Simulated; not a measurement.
Input for the program (plane-wave DFT, PAW):

```yaml
crystal:
  lattice:
    - [4.8503079053, 0.0, 0.0]
    - [0.0, 4.8503079053, 0.0]
    - [0.0, 0.0, 2.6075208286]
  atoms:
    - { symbol: W, position: [0.0, 0.0, 0.0] }
    - { symbol: W, position: [0.5, 0.5, 0.5] }
    - { symbol: O, position: [0.2795259749, 0.2795259749, 0.0] }
    - { symbol: O, position: [0.2204740251, 0.7795259749, 0.5] }
    - { symbol: O, position: [0.7204740251, 0.7204740251, 0.0] }
    - { symbol: O, position: [0.7795259749, 0.2204740251, 0.5] }
basis:
  ecutwfc: 420
kpoints:
  mp_grid: { grid: [8, 8, 14] }
hamiltonian:
  xc: pbe
scf:
  occupations: { method: gaussian, width: 0.1 }
output:
  forces: true
  stress: true
  eigenvalues: true
relax:
  adjacent_minimum: "off"
  f_tol: 0.01
  max_steps: 30
  cell: { stress_tol: 0.1, fix: [volume] }
```

It can be run as
```bash
dft run input.yaml --threads 1 --pin off --backend cpu --events-out ev --progress --plain --runs-dir out  # memory cap (--max-ram) not shown
```

All numbers below come from DFT PBE, scalar-relativistic, plane waves, PAW.

Part of what the program printed, abridged:

```
Pseudopotentials: kind: paw
Pseudopotential: W, paw, valence charge 14, recommended cutoff 420 eV (normal)
Pseudopotential: O, paw, valence charge 6, recommended cutoff 420 eV (normal)
Functional definition: PBE
Crystal: 6 atoms, lattice volume = 61.343 Å³
Basis set: ecut = 420 eV, 1213 PW (Γ), exchange–correlation on 72×72×36 points (8 copies of the dense FFT grid, shifted against one another)
Bands: 32, of which v1, the nominal top of the filled ones, is band 26 counted from 1 (25 counted from 0)
Symmetry: 16 space group operations
Space group: P42/mnm (ITA 136), of the structure as read, at distance tolerance 3.9e-5 Å
k-points: 120 of 896
Initial density: superposition of atomic densities (neutral atoms: chi_scale 0, normalization atom), corrected by the library's trained network
Initial wavefunctions: pseudopotential atomic-orbital guess
Functional: x = pbe(κ = 0.804, μ = 0.21951497), c = pbe(β = 0.06672455)
SCF iter   1: F=—  HF=-23040.041462 eV  |F-HF|=—  |Δ(HF+E_count)|=         —  Δρ=6.55e-3  dr2=1.47e-2  ethr=1.77e-3  ⟨swp⟩=5.9  Hψ=16483  notcnv=0
SCF iter   2: F=—  HF=-23040.041352 eV  |F-HF|=—  |Δ(HF+E_count)|=   1.11e-4  Δρ=2.31e-3  dr2=2.66e-3  ethr=2.83e-5  ⟨swp⟩=2.0  Hψ=7572  notcnv=0
SCF iter   3: F=—  HF=-23040.040599 eV  |F-HF|=—  |Δ(HF+E_count)|=   7.52e-4  Δρ=8.05e-4  dr2=2.89e-4  ethr=5.12e-6  ⟨swp⟩=2.0  Hψ=5770  notcnv=0
SCF iter   4: F=—  HF=-23040.040544 eV  |F-HF|=—  |Δ(HF+E_count)|=   5.54e-5  Δρ=1.71e-4  dr2=1.12e-5  ethr=5.56e-7  ⟨swp⟩=2.0  Hψ=5755  notcnv=0
SCF iter   5: F=—  HF=-23040.040371 eV  |F-HF|=—  |Δ(HF+E_count)|=   1.73e-4  Δρ=3.94e-5  dr2=5.35e-7  ethr=2.16e-8  ⟨swp⟩=2.0  Hψ=5233  notcnv=0
SCF iter   6: F=-23040.040371 eV  HF=-23040.040371 eV  |F-HF|=3.42e-9  |Δ(HF+E_count)|=   7.40e-8  Δρ=3.85e-6  dr2=4.37e-9  ethr=1.92e-10  ⟨swp⟩=9.8  Hψ=17833  notcnv=0
SCF 1 converged in 6 iterations: F = -23040.040371 eV  dr2 = 4.37e-9
relax step   1: F+E_penalty+E_count = -23040.04037125 eV  Δ(F+E_penalty+E_count) = +0.000e0 eV  max|allowed force component| = 6.281e-2 eV/Å  Δτ_max = 0.0000 Å  P = +33.775 GPa  Ω = 61.343 Å³  fix = [volume]  reactions: volume +33.775 GPa (6 SCF iters, dr2 threshold 1.00e-7 eV, accepted)
Initial density: handed on by an earlier stage of this run
Initial wavefunctions: those handed on with the density
SCF iter   1: F=—  HF=-23040.041322 eV  |F-HF|=—  |Δ(HF+E_count)|=         —  Δρ=8.86e-4  dr2=3.21e-4  ethr=4.14e-7  ⟨swp⟩=3.1  Hψ=21998  notcnv=0
SCF iter   2: F=—  HF=-23040.041060 eV  |F-HF|=—  |Δ(HF+E_count)|=   2.62e-4  Δρ=3.61e-4  dr2=5.68e-5  ethr=4.14e-7  ⟨swp⟩=2.0  Hψ=6967  notcnv=0
SCF iter   3: F=—  HF=-23040.041035 eV  |F-HF|=—  |Δ(HF+E_count)|=   2.47e-5  Δρ=4.81e-5  dr2=1.06e-6  ethr=1.09e-7  ⟨swp⟩=2.0  Hψ=6773  notcnv=0
SCF iter   4: F=-23040.041035 eV  HF=-23040.041035 eV  |F-HF|=2.12e-7  |Δ(HF+E_count)|=   1.51e-7  Δρ=2.39e-5  dr2=2.50e-7  ethr=1.15e-9  ⟨swp⟩=6.6  Hψ=16808  notcnv=0
SCF 2 converged in 4 iterations: F = -23040.041035 eV  dr2 = 2.50e-7
relax step   2: F+E_penalty+E_count = -23040.04103495 eV  Δ(F+E_penalty+E_count) = -6.637e-4 eV  max|allowed force component| = 1.118e-2 eV/Å  Δτ_max = 0.0031 Å  P = +33.618 GPa  Ω = 61.343 Å³  energy of the carried Pulay correction = +1.951e-16 eV  fix = [volume]  reactions: volume +33.618 GPa (4 SCF iters, dr2 threshold 6.00e-7 eV, accepted)
SCF iter   1: F=—  HF=-23040.041374 eV  |F-HF|=—  |Δ(HF+E_count)|=         —  Δρ=2.58e-4  dr2=2.92e-5  ethr=2.26e-8  ⟨swp⟩=3.0  Hψ=22079  notcnv=0
SCF iter   2: F=—  HF=-23040.041188 eV  |F-HF|=—  |Δ(HF+E_count)|=   1.85e-4  Δρ=1.24e-4  dr2=7.95e-6  ethr=2.26e-8  ⟨swp⟩=2.1  Hψ=6992  notcnv=0
SCF iter   3: F=-23040.041185 eV  HF=-23040.041185 eV  |F-HF|=2.19e-7  |Δ(HF+E_count)|=   3.28e-6  Δρ=2.51e-5  dr2=2.69e-7  ethr=8.52e-10  ⟨swp⟩=5.2  Hψ=18757  notcnv=0
SCF 3 converged in 3 iterations: F = -23040.041185 eV  dr2 = 2.69e-7
relax step   3: F+E_penalty+E_count = -23040.04118482 eV  Δ(F+E_penalty+E_count) = -1.499e-4 eV  max|allowed force component| = 1.762e-3 eV/Å  Δτ_max = 0.0002 Å  P = +33.649 GPa  Ω = 61.343 Å³  energy of the carried Pulay correction = +9.754e-17 eV  fix = [volume]  reactions: volume +33.649 GPa (3 SCF iters, dr2 threshold 6.00e-7 eV, accepted)
Initial wavefunctions: pseudopotential atomic-orbital guess (no wavefunctions were taken with the density)
SCF iter   1: F=—  HF=-23040.041298 eV  |F-HF|=—  |Δ(HF+E_count)|=         —  Δρ=3.13e-5  dr2=2.86e-7  ethr=1.38e-8  ⟨swp⟩=4.1  Hψ=29498  notcnv=0
SCF iter   2: F=—  HF=-23040.041120 eV  |F-HF|=—  |Δ(HF+E_count)|=   1.77e-4  Δρ=2.78e-5  dr2=3.48e-7  ethr=5.50e-10  ⟨swp⟩=3.0  Hψ=8731  notcnv=0
SCF iter   3: F=—  HF=-23040.041120 eV  |F-HF|=—  |Δ(HF+E_count)|=   8.85e-8  Δρ=2.69e-6  dr2=2.68e-9  ethr=5.50e-10  ⟨swp⟩=2.0  Hψ=5841  notcnv=0
SCF iter   4: F=-23040.041120 eV  HF=-23040.041120 eV  |F-HF|=1.09e-11  |Δ(HF+E_count)|=  1.16e-10  Δρ=3.57e-7  dr2=5.49e-11  ethr=1.00e-12  ⟨swp⟩=4.8  Hψ=18482  notcnv=0
SCF 4 converged in 4 iterations: F = -23040.041120 eV  dr2 = 5.49e-11
SCF converged after 4 iterations
Free energy (F): -23040.041120 eV
Harris-Foulkes:  -23040.041120 eV  (|F-HF|=1.09e-11)
Internal energy: -23040.035698 eV  (E = F + TS)
E sigma→0 (E₀):  -23040.038409 eV
Entropy (-TS):   -0.005422 eV (-0.904 meV/atom)
Fermi energy:    16.062760 eV
--- Per-component energies (eV) ---
  E_band       = -269.241321
  E_kinetic    = 1620.570503
  E_local      = -2986.565416  (includes V_loc(G=0)·N_el)
  E_nonlocal   = 193.704097
  E_hartree    = 1078.140449
  E_xc         = -831.488674
  E_vxc        = -857.592786  (∫ρ·V_xc dr)
  E_paw        = -17759.904970  (= ΣΔE_a)
  E_vpaw       = -395.648195  (= ΣTr[D̂ρ^β])
  E_aug_tail   = 0.009741  (compensation charges beyond the density's cutoff)
  E_ewald      = -4354.501429
  E_smearing   = -0.005422  (= −TS)
--- Forces (eV/Å), atoms counted from 1 ---
  atom   1  W      0.00000000     0.00000000     0.00000000
  atom   2  W      0.00000000     0.00000000     0.00000000
  atom   3  O     -0.00169122    -0.00169122     0.00000000
  atom   4  O      0.00169122    -0.00169122     0.00000000
  atom   5  O      0.00169122     0.00169122     0.00000000
  atom   6  O     -0.00169122     0.00169122     0.00000000
--- Stress (GPa, compression-positive) ---
       33.632614       0.000000       0.000000
        0.000000      33.632614       0.000000
        0.000000       0.000000      33.676986
  P = ⅓ Tr σ = 33.6474 GPa (336.474 kbar)
--- Band table (eV; the first three rows and the last of 120) ---
  k-point 0: bands = ["-59.2881", "-59.2829", "-23.9061", "-23.9061", "-23.7014", "-23.7014", "-22.8827", "-22.8558", "-5.9604", "-4.9084", "-3.6528", "-3.6528", "5.7549", "6.0843", "6.8161", "9.9731", "9.9731", "10.0609", "10.0609", "11.8977", "11.8977", "11.9697", "12.5689", "12.6488", "12.8426", "12.8855", "15.4870", "17.6710", "17.6710", "20.1757", "20.2404", "20.2853"]
  k-point 1: bands = ["-59.2823", "-59.2773", "-23.8946", "-23.8946", "-23.6908", "-23.6908", "-22.9655", "-22.9400", "-5.8789", "-4.8496", "-3.6789", "-3.6789", "5.9170", "6.2077", "6.8970", "9.3640", "9.3640", "10.5670", "10.5670", "11.4607", "11.8282", "11.8282", "12.1842", "12.8403", "13.0226", "13.2755", "15.4750", "17.4834", "17.4834", "20.1073", "20.3880", "20.5563"]
  k-point 2: bands = ["-59.2661", "-59.2615", "-23.8628", "-23.8628", "-23.6605", "-23.6605", "-23.1932", "-23.1711", "-5.6495", "-4.6874", "-3.7547", "-3.7547", "6.3600", "6.5381", "7.1373", "8.7280", "8.7280", "10.6066", "10.9407", "10.9407", "11.3813", "11.5631", "11.5631", "12.8041", "13.8163", "13.9966", "15.4632", "17.1260", "17.1260", "19.9013", "20.7434", "21.2476"]
  k-point 119: bands = ["-59.1693", "-59.1693", "-24.4040", "-24.4040", "-23.6873", "-23.6873", "-23.4639", "-23.4639", "-4.3336", "-4.3336", "-3.9097", "-3.9097", "7.4439", "7.4439", "7.4717", "7.4717", "8.5818", "8.5818", "8.6066", "8.6066", "11.0620", "11.0620", "12.0185", "12.0185", "15.8081", "15.8081", "16.7226", "16.7226", "20.7314", "20.7314", "22.4104", "22.4104"]
--- Relaxed structure (3 steps of the walk, 3 accepted, 1 SCFs on fresh bases) ---
  F+E_penalty+E_count = -23040.04112009 eV   max|allowed force component| = 1.691e-3 eV/Å   (the final SCF, on the basis selected at the relaxed cell)
  cell:  # Å, volume = 61.3432 Å³
    - [4.85461050, 0.0, 0.0]
    - [0.0, 4.85461050, 0.0]
    - [0.0, 0.0, 2.60290083]
  atoms:
    - { symbol: W, position: [0.0, 0.0, 0.0] }
    - { symbol: W, position: [0.5, 0.5, 0.5] }
    - { symbol: O, position: [0.27909479, 0.27909479, 0.0] }
    - { symbol: O, position: [0.22090520, 0.77909479, 0.5] }
    - { symbol: O, position: [0.72090520, 0.72090520, 0.0] }
    - { symbol: O, position: [0.77909479, 0.22090520, 0.5] }
```

The relaxation met its thresholds.

Spin–orbit coupling is left out, which can shift energies with elements as heavy as these. Spin polarisation was left out, and a magnetic state may lie lower.

The PBE fixed-volume relaxation behind this (6 atoms in its input) took 51 s of wall time on one thread (processor not recorded). The program was a development build.
